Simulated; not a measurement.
# HfO2 (P2_12_12): notebook

Aim: see how the results for HfO2 move with the level of theory and the settings. Levels: PBEsol, r2SCAN. Tasks: band structure.

All numbers are computed with an electronic-structure code; they aren't measurements. Logs are shortened: lines on timing, memory, paths and dates and some standing lists are left out, and cuts for length are marked.

## 1. Starting point

It takes space group P2_12_12 (No. 18, orthorhombic). The conventional cell has a = 5.080 Å, b = 5.165 Å, c = 4.891 Å, α = 90.00°, β = 90.00°, γ = 90.00°. Hf (site symmetry 1) has 7 O at 1.99 to 2.25 Å as nearest neighbours. O (site symmetry 1) is surrounded by 3 Hf at 1.99 to 2.25 Å. O (site symmetry 2) has 4 Hf at 2.13 to 2.15 Å as nearest neighbours. O (site symmetry 2) has 4 Hf at 2.16 to 2.18 Å as nearest neighbours.

The cell comes from a database or a generator and needn't be the stable form of this composition.

## 2. Band structure, PBEsol, spin-orbit coupling, no magnetisation

File input.yaml:

```yaml
crystal:
  lattice:
    - [5.0803194, 0.0, 0.0]
    - [0.0, 5.16486745, 0.0]
    - [0.0, 0.0, 4.89088365]
  atoms:
    - { symbol: Hf, position: [0.22259082, 0.78179958, 0.27206794] }
    - { symbol: Hf, position: [0.72259082, 0.71820042, 0.72793206] }
    - { symbol: Hf, position: [0.77740918, 0.21820042, 0.27206794] }
    - { symbol: Hf, position: [0.27740918, 0.28179958, 0.72793206] }
    - { symbol: O, position: [0.18681532, 0.16364878, 0.10453462] }
    - { symbol: O, position: [0.68681532, 0.33635122, 0.89546538] }
    - { symbol: O, position: [0.81318468, 0.83635122, 0.10453462] }
    - { symbol: O, position: [0.31318468, 0.66364878, 0.89546538] }
    - { symbol: O, position: [0.0, 0.5, 0.48905445] }
    - { symbol: O, position: [0.5, 0.0, 0.51094555] }
    - { symbol: O, position: [0.0, 0.0, 0.57562499] }
    - { symbol: O, position: [0.5, 0.5, 0.42437501] }
hamiltonian:
  xc: pbesol
  pseudopotentials: { kind: paw_fr }
magnetization:
  noncollinear: true
  spin_orbit: true
kpoints:
  mp_grid: { grid: [5, 5, 6] }
  band_path:
    path:
      - [[0.0, 0.0, 0.0], [0.0, 0.0, 0.5], [0.5, 0.0, 0.5], [0.5, 0.0, 0.0], [0.0, 0.0, 0.0], [0.0, 0.5, 0.0], [0.0, 0.5, 0.5], [0.5, 0.5, 0.5], [0.5, 0.5, 0.0], [0.0, 0.5, 0.0]]
      - [[0.5, 0.0, 0.0], [0.5, 0.5, 0.0]]
      - [[0.0, 0.5, 0.5], [0.0, 0.0, 0.5]]
      - [[0.5, 0.0, 0.5], [0.5, 0.5, 0.5]]
    npoints: 10
scf:
  occupations: { method: fermi_dirac, width: 0.05 }
  n_extra_bands: 30
output:
  forces: true
  stress: true
  eigenvalues: true
  fatbands: true
```

Potentials or basis: built-in PAW.

On the command line:

```console
> dft run input.yaml --threads 4 --pin off --max-ram 11264MiB --backend cpu --events-out ev --progress --plain --runs-dir out
```

The log of the run:

```text
Warning: RAYON_NUM_THREADS=4 ignored (pool sized by the plan → 4); use --threads N
scf.n_extra_bands = 30 over 152 filled bands (N_el = 152.0): the run solves 182 bands
Engine: dft, aarch64-unknown-linux-gnu
Pseudopotentials: kind: paw_fr
Pseudopotential: Hf, paw_fr, valence charge 26, recommended cutoff 420 eV (normal), Hf.paw#standard-fr
Pseudopotential: O, paw_fr, valence charge 6, recommended cutoff 420 eV (normal), O.paw#standard-fr
Functional definition: PBEsol
  exchange = pbesol_x
  correlation = pbesol_c
non-collinear run that drives no moment, with spin-orbit: no starting moment large enough to seed its density (crystal.atoms[].spin), no starting occupations that ask for one, no magnetisation constraint and no magnetic field, so the semilocal B_xc is pinned to zero
Crystal: 12 atoms, lattice volume = 128.333 Å³
Basis set: ecut = 420 eV, 2505 PW (Γ), exchange–correlation on 72×72×72 points (8 copies of the dense FFT grid, shifted against one another)
Bands: 182, of which v1, the nominal top of the filled ones, is band 152 counted from 1 (151 counted from 0)
Symmetry: 4 space group operations + 4 with time reversal
Magnetic group: BNS 18.17 (UNI 115), of the structure as read, at distance tolerance 5.0e-5 Å
k-points: 36 of 150 (time reversal used)
Projection manifold: j_resolved (fully-relativistic pseudo-atomic orbitals)
Non-local potential: Hf, projectors of the file, l = 0: 3, l = 1: 4, l = 2: 4, l = 3: 6
[... 55 lines left out ...]
  E_aug_tail   = 0.019840  (compensation charges beyond the density's cutoff)
  E_ewald      = -22793.741071
  E_core_change = 5.306454  (= ΣΔE_core)
  E_smearing   = -0.000000  (= −TS)
  E_closure    = 0.000000  (closes the sum)
  Σ components = -66973.070682   (vs F -66973.070682, Δ=0.00e0)
--- Forces (eV/Å), atoms counted from 1 ---
  atom   1  Hf     0.03454907    -0.02290121    -0.01083507
  atom   2  Hf     0.03454907     0.02290121     0.01083507
  atom   3  Hf    -0.03454907     0.02290121    -0.01083507
  atom   4  Hf    -0.03454907    -0.02290121     0.01083507
  atom   5  O     -0.01065924     0.01053523     0.09608904
  atom   6  O     -0.01065924    -0.01053523    -0.09608904
  atom   7  O      0.01065924    -0.01053523     0.09608904
  atom   8  O      0.01065924     0.01053523    -0.09608904
  atom   9  O      0.00000000     0.00000000     0.00454130
  atom  10  O      0.00000000     0.00000000    -0.00454130
  atom  11  O     -0.00000000    -0.00000000     0.07700267
  atom  12  O      0.00000000     0.00000000    -0.07700267
  max |Σ_I F_I| component: 1.91e-17 eV/Å
--- Stress (GPa, compression-positive) ---
        0.968033       0.000000       0.000000
        0.000000       1.335351       0.000000
        0.000000       0.000000       1.486459
  P = ⅓ Tr σ = 1.2633 GPa (12.633 kbar)
--- Band table (eV; the first three rows and the last of 36) ---
  k-point 0: bands = ["-44.5822", "-44.5822", "-44.5564", "-44.5564", "-44.5549", "-44.5549", "-44.5539", "-44.5539", "-19.0492", "-19.0492", "-19.0378", "-19.0378", "-19.0280", "-19.0280", "-18.8971", "-18.8971", "-11.7088", "-11.7088", "-11.6984", "-11.6984", "-11.6661", "-11.6661", "-11.3935", "-11.3935", "-11.3290", "-11.3290", "-11.3147", "-11.3147", "-11.1279", "-11.1279", "-11.0997", "-11.0997", "-2.7662", "-2.7662", "-1.3343", "-1.3343", "-1.0713", "-1.0713", "-1.0238", "-1.0238", "-0.4583", "-0.4583", "-0.4028", "-0.4028", "-0.0378", "-0.0378", "0.0800", "0.0800", "4.5785", "4.5785", "4.5859", "4.5859", "4.5925", "4.5925", "4.6008", "4.6008", "4.6055", "4.6055", "4.6132", "4.6132", "4.6191", "4.6191", "4.6277", "4.6277", "4.6343", "4.6343", "4.6398", "4.6398", "4.6606", "4.6606", "4.6912", "4.6912", "6.2946", "6.2946", "6.3106", "6.3106", "6.3149", "6.3149", "6.3289", "6.3289", "6.3325", "6.3325", "6.3364", "6.3364", "6.3417", "6.3417", "6.3429", "6.3429", "6.3542", "6.3542", "6.3580", "6.3580", "6.3658", "6.3658", "6.3723", "6.3723", "6.3768", "6.3768", "6.3853", "6.3853", "6.3963", "6.3963", "6.4381", "6.4381", "10.0542", "10.0542", "10.2626", "10.2626", "10.4539", "10.4539", "11.0668", "11.0668", "11.2694", "11.2694", "11.6015", "11.6015", "11.7052", "11.7052", "12.0453", "12.0453", "12.4509", "12.4509", "12.8396", "12.8396", "12.9135", "12.9135", "13.1095", "13.1095", "13.3595", "13.3595", "13.5792", "13.5792", "13.6608", "13.6608", "13.9711", "13.9711", "14.0507", "14.0507", "14.1191", "14.1191", "14.4603", "14.4603", "14.5548", "14.5548", "14.6972", "14.6972", "15.4827", "15.4827", "15.5638", "15.5638", "15.5972", "15.5972", "19.7236", "19.7236", "20.3316", "20.3316", "20.6959", "20.6959", "21.1758", "21.1758", "21.2928", "21.2928", "21.6603", "21.6603", "21.8000", "21.8000", "22.5239", "22.5239", "22.6840", "22.6840", "22.6929", "22.6929", "22.9621", "22.9621", "23.0871", "23.0871", "23.5822", "23.5822", "23.7032", "23.7032", "23.8484", "23.8484"]
  k-point 1: bands = ["-44.5810", "-44.5810", "-44.5577", "-44.5577", "-44.5548", "-44.5548", "-44.5539", "-44.5539", "-19.0448", "-19.0437", "-19.0395", "-19.0382", "-19.0239", "-19.0236", "-18.9061", "-18.9059", "-11.7006", "-11.6858", "-11.6767", "-11.6766", "-11.6612", "-11.6444", "-11.3941", "-11.3898", "-11.3492", "-11.3470", "-11.3269", "-11.3150", "-11.1663", "-11.1633", "-11.1135", "-11.1128", "-2.6392", "-2.6390", "-1.3441", "-1.3148", "-1.0774", "-1.0721", "-0.9836", "-0.9367", "-0.4644", "-0.4563", "-0.3721", "-0.3698", "-0.1238", "-0.1233", "-0.0086", "-0.0024", "4.5794", "4.5797", "4.5838", "4.5888", "4.5912", "4.5931", "4.5981", "4.5990", "4.6047", "4.6090", "4.6133", "4.6152", "4.6171", "4.6191", "4.6265", "4.6283", "4.6345", "4.6347", "4.6400", "4.6445", "4.6594", "4.6614", "4.6866", "4.6906", "6.2967", "6.2978", "6.3056", "6.3099", "6.3148", "6.3158", "6.3249", "6.3281", "6.3328", "6.3354", "6.3379", "6.3380", "6.3385", "6.3407", "6.3451", "6.3470", "6.3546", "6.3551", "6.3582", "6.3587", "6.3635", "6.3665", "6.3686", "6.3711", "6.3775", "6.3790", "6.3813", "6.3917", "6.3962", "6.3992", "6.4339", "6.4339", "10.2078", "10.2123", "10.2422", "10.2565", "10.3292", "10.3377", "10.9681", "10.9978", "11.1781", "11.1866", "11.5189", "11.5413", "11.6226", "11.6854", "12.0550", "12.0989", "12.2563", "12.2646", "12.8988", "12.9336", "12.9757", "12.9826", "13.1468", "13.1753", "13.2398", "13.2869", "13.4321", "13.4467", "13.8058", "13.8126", "13.9896", "14.0124", "14.0950", "14.1021", "14.2352", "14.2644", "14.5377", "14.5507", "14.7468", "14.7784", "14.8333", "14.8592", "15.1122", "15.1143", "15.5308", "15.5510", "15.5778", "15.5952", "19.8656", "19.9823", "19.9913", "20.1632", "20.8964", "20.9080", "21.1130", "21.1878", "21.2153", "21.2517", "21.2770", "21.3966", "21.8051", "21.8186", "22.4096", "22.4627", "22.5202", "22.5658", "22.7410", "22.7537", "22.9794", "22.9824", "23.3844", "23.3914", "23.5143", "23.5651", "23.6680", "23.8035", "23.8646", "23.8763"]
  k-point 2: bands = ["-44.5780", "-44.5780", "-44.5606", "-44.5606", "-44.5548", "-44.5548", "-44.5539", "-44.5539", "-19.0442", "-19.0439", "-19.0328", "-19.0326", "-19.0091", "-19.0089", "-18.9289", "-18.9287", "-11.6719", "-11.6640", "-11.6354", "-11.6334", "-11.5919", "-11.5791", "-11.4349", "-11.4249", "-11.3790", "-11.3662", "-11.3392", "-11.3325", "-11.2377", "-11.2312", "-11.1480", "-11.1478", "-2.3337", "-2.3334", "-1.3364", "-1.3119", "-1.0527", "-1.0524", "-0.8461", "-0.8041", "-0.5980", "-0.5977", "-0.3241", "-0.3114", "-0.2691", "-0.2659", "-0.1451", "-0.1384", "4.5820", "4.5821", "4.5839", "4.5877", "4.5917", "4.5931", "4.5951", "4.5961", "4.6078", "4.6107", "4.6145", "4.6147", "4.6173", "4.6192", "4.6264", "4.6269", "4.6328", "4.6358", "4.6417", "4.6522", "4.6555", "4.6631", "4.6834", "4.6861", "6.2989", "6.3026", "6.3049", "6.3066", "6.3169", "6.3175", "6.3220", "6.3224", "6.3333", "6.3344", "6.3378", "6.3404", "6.3418", "6.3437", "6.3489", "6.3493", "6.3533", "6.3538", "6.3565", "6.3576", "6.3593", "6.3644", "6.3676", "6.3712", "6.3748", "6.3805", "6.3888", "6.3959", "6.3976", "6.4012", "6.4269", "6.4276", "10.0545", "10.0686", "10.1298", "10.1375", "10.6011", "10.6056", "10.8836", "10.8966", "11.0933", "11.1289", "11.4164", "11.4246", "11.5860", "11.6139", "11.8976", "11.9158", "12.3146", "12.3208", "12.6793", "12.7058", "12.7656", "12.8242", "13.0804", "13.0838", "13.5560", "13.5651", "13.7548", "13.7682", "13.8149", "13.8179", "14.0223", "14.0645", "14.1482", "14.1533", "14.2935", "14.3334", "14.4820", "14.4857", "14.7035", "14.7070", "14.9240", "14.9567", "15.0500", "15.0810", "15.5870", "15.6047", "15.6386", "15.6559", "19.6223", "19.6243", "20.6247", "20.6804", "20.7081", "20.7924", "21.0754", "21.1381", "21.1510", "21.2073", "21.2771", "21.4205", "21.6125", "21.6258", "22.1763", "22.1933", "22.2862", "22.3225", "22.6299", "22.7505", "22.8341", "22.9729", "23.3638", "23.4080", "23.6389", "23.6943", "23.7110", "23.7994", "23.9854", "24.0913"]
  k-point 35: bands = ["-44.5669", "-44.5669", "-44.5652", "-44.5652", "-44.5577", "-44.5577", "-44.5574", "-44.5574", "-19.0209", "-19.0184", "-19.0172", "-19.0122", "-19.0020", "-18.9962", "-18.9915", "-18.9891", "-11.7091", "-11.6724", "-11.6591", "-11.6513", "-11.6421", "-11.6050", "-11.5885", "-11.5829", "-11.2778", "-11.2648", "-11.2483", "-11.2434", "-11.2044", "-11.1850", "-11.1521", "-11.1350", "-1.7321", "-1.6803", "-1.6343", "-1.5870", "-1.2393", "-1.2272", "-1.2092", "-1.2041", "-0.3567", "-0.3166", "-0.2694", "-0.2517", "-0.2153", "-0.2061", "-0.1968", "-0.1762", "4.5786", "4.5814", "4.5818", "4.5851", "4.5930", "4.5954", "4.5970", "4.5994", "4.6080", "4.6092", "4.6107", "4.6122", "4.6203", "4.6231", "4.6254", "4.6270", "4.6376", "4.6387", "4.6468", "4.6473", "4.6540", "4.6604", "4.6634", "4.6643", "6.2940", "6.2969", "6.3027", "6.3056", "6.3221", "6.3252", "6.3269", "6.3281", "6.3303", "6.3329", "6.3332", "6.3367", "6.3428", "6.3464", "6.3487", "6.3502", "6.3519", "6.3534", "6.3578", "6.3587", "6.3626", "6.3644", "6.3700", "6.3713", "6.3726", "6.3755", "6.3822", "6.3849", "6.3950", "6.3999", "6.4002", "6.4023", "10.6589", "10.6837", "10.7673", "10.7908", "11.0172", "11.0730", "11.0853", "11.1053", "11.1396", "11.1558", "11.2530", "11.2556", "11.3603", "11.4226", "11.9131", "11.9824", "11.9930", "12.0125", "12.2321", "12.2484", "12.9807", "13.0014", "13.0455", "13.0701", "13.2066", "13.2456", "13.6538", "13.6870", "13.8279", "13.8295", "13.8860", "13.8955", "13.9191", "13.9469", "14.1413", "14.1745", "14.2053", "14.2372", "14.2749", "14.2870", "14.3591", "14.3906", "14.5054", "14.5563", "15.4390", "15.4524", "15.4751", "15.4771", "20.4030", "20.5250", "20.5918", "20.6723", "20.7708", "20.8319", "20.9690", "21.0262", "21.1374", "21.2226", "21.2833", "21.3569", "21.4618", "21.5199", "21.5296", "21.6765", "22.3946", "22.4156", "22.5569", "22.6507", "22.9174", "22.9861", "23.1631", "23.2185", "23.5723", "23.5846", "23.6797", "23.7264", "24.3431", "24.3759"]
```

Wall time 7.3 min (4 threads of Arm Neoverse V2, shared host); peak memory 3.6 GiB.

Results:

```
Free energy             : -66973.0707 eV
Pressure                : 1.3 GPa
Largest force           : 0.097 eV/Å
Band gap on the k mesh  : 3.76 eV, direct
Band gap along the path : 3.76 eV, direct
```

Forces in eV/Å, atoms in the order of the input:
```
Hf   0.035 -0.023 -0.011
Hf   0.035  0.023  0.011
Hf  -0.035  0.023 -0.011
Hf  -0.035 -0.023  0.011
O   -0.011  0.011  0.096
O   -0.011 -0.011 -0.096
O    0.011 -0.011  0.096
O    0.011  0.011 -0.096
O    0.000  0.000  0.005
O    0.000  0.000 -0.005
O    0.000  0.000  0.077
O    0.000  0.000 -0.077
```

Stress tensor (GPa, compression positive):
```
0.97 0.00 0.00
0.00 1.34 0.00
0.00 0.00 1.49
```

Levels at the corners of the path, in eV from the valence-band top:
| point | band 150 | band 151 | band 152 | band 153 | band 154 | band 155 |
| --- | --- | --- | --- | --- | --- | --- |
| Γ | -0.16 | -0.13 | -0.13 | 4.00 | 4.00 | 4.61 |
| X | -0.04 | 0.00 | 0.00 | 3.76 | 3.76 | 4.79 |
| S | -0.23 | -0.22 | -0.22 | 4.66 | 4.66 | 4.67 |
| Y | -0.24 | -0.24 | -0.24 | 4.54 | 4.54 | 4.54 |
| Γ | -0.16 | -0.13 | -0.13 | 4.00 | 4.00 | 4.61 |
| Z | -0.22 | -0.21 | -0.21 | 4.51 | 4.51 | 4.52 |
| U | -0.20 | -0.19 | -0.19 | 4.62 | 4.62 | 4.66 |
| R | -0.27 | -0.27 | -0.27 | 4.91 | 4.91 | 4.91 |
| T | -0.41 | -0.41 | -0.41 | 4.92 | 4.92 | 4.92 |
| Z | -0.22 | -0.21 | -0.21 | 4.51 | 4.51 | 4.52 |
| Y | -0.24 | -0.24 | -0.24 | 4.54 | 4.54 | 4.54 |
| T | -0.41 | -0.41 | -0.41 | 4.92 | 4.92 | 4.92 |
| U | -0.20 | -0.19 | -0.19 | 4.62 | 4.62 | 4.66 |
| X | -0.04 | 0.00 | 0.00 | 3.76 | 3.76 | 4.79 |
| S | -0.23 | -0.22 | -0.22 | 4.66 | 4.66 | 4.67 |
| R | -0.27 | -0.27 | -0.27 | 4.91 | 4.91 | 4.91 |

Caveat: the pressure holds a Pulay correction of +0.9 GPa for the finite cutoff; the PAW data sets come from PBE, with cores solved anew for the run's functional, which leaves a small shift of forces and pressure.

## 3. Band structure, r2SCAN

Changes to input.yaml since step 2:

```diff
@@ -19,7 +19,4 @@
 hamiltonian:
-  xc: pbesol
-  pseudopotentials: { kind: paw_fr }
-magnetization:
-  noncollinear: true
-  spin_orbit: true
+  xc: r2scan
+  pseudopotentials: { kind: paw }
 kpoints:
@@ -40,2 +37,6 @@
   eigenvalues: true
-  fatbands: true
+  fatbands: false
+  write_density: true
+  write_potential: true
+  elf: true
+  volumetric_format: npy
```

Potentials or basis: built-in PAW.

On the command line:

```console
> dft run input.yaml --threads 4 --pin off --max-ram 11264MiB --backend cpu --events-out ev --progress --plain --runs-dir out
```

It took 71 s on 4 threads of Arm Neoverse V2, shared host; peak memory 1.7 GiB.

Results (log left out):

```
Free energy             : -67504.7355 eV
Pressure                : 4.0 GPa
Largest force           : 0.096 eV/Å
Band gap on the k mesh  : 4.38 eV, direct
Band gap along the path : 4.38 eV, direct
```

Forces on the atoms (eV/Å):
```
Hf   0.044 -0.044 -0.031
Hf   0.044  0.044  0.031
Hf  -0.044  0.044 -0.031
Hf  -0.044 -0.044  0.031
O    0.028  0.040  0.082
O    0.028 -0.040 -0.082
O   -0.028 -0.040  0.082
O   -0.028  0.040 -0.082
O    0.000  0.000  0.000
O    0.000  0.000  0.000
O    0.000  0.000  0.066
O    0.000  0.000 -0.066
```

Stress tensor (GPa, compression positive):
```
3.70 0.00 0.00
0.00 4.12 0.00
0.00 0.00 4.14
```

Levels at the corners of the path, in eV from the valence-band top:
```tsv
point	band 73	band 74	band 75	band 76	band 77	band 78	band 79	band 80
Γ	-1.03	-0.23	-0.14	-0.13	4.66	5.21	5.63	6.06
X	-0.81	-0.67	-0.03	0.00	4.38	5.45	6.05	6.16
S	-0.84	-0.84	-0.22	-0.22	5.31	5.31	5.67	5.67
Y	-0.57	-0.57	-0.24	-0.24	5.18	5.18	6.14	6.14
Γ	-1.03	-0.23	-0.14	-0.13	4.66	5.21	5.63	6.06
Z	-0.61	-0.61	-0.21	-0.21	5.15	5.15	6.00	6.00
U	-0.78	-0.78	-0.19	-0.19	5.26	5.26	5.79	5.79
R	-1.48	-1.48	-0.26	-0.26	5.61	5.61	5.83	5.83
T	-0.89	-0.89	-0.39	-0.39	5.55	5.55	6.24	6.24
Z	-0.61	-0.61	-0.21	-0.21	5.15	5.15	6.00	6.00
Y	-0.57	-0.57	-0.24	-0.24	5.18	5.18	6.14	6.14
T	-0.89	-0.89	-0.39	-0.39	5.55	5.55	6.24	6.24
U	-0.78	-0.78	-0.19	-0.19	5.26	5.26	5.79	5.79
X	-0.81	-0.67	-0.03	0.00	4.38	5.45	6.05	6.16
S	-0.84	-0.84	-0.22	-0.22	5.31	5.31	5.67	5.67
R	-1.48	-1.48	-0.26	-0.26	5.61	5.61	5.83	5.83
```

Caveat: spin-orbit coupling is left out, which moves the levels of the heavy elements; the PAW data sets come from PBE, with cores solved anew for the run's functional, which leaves a small shift of forces and pressure. r2SCAN opens gaps a little over a GGA but as a rule still falls short of measured ones.
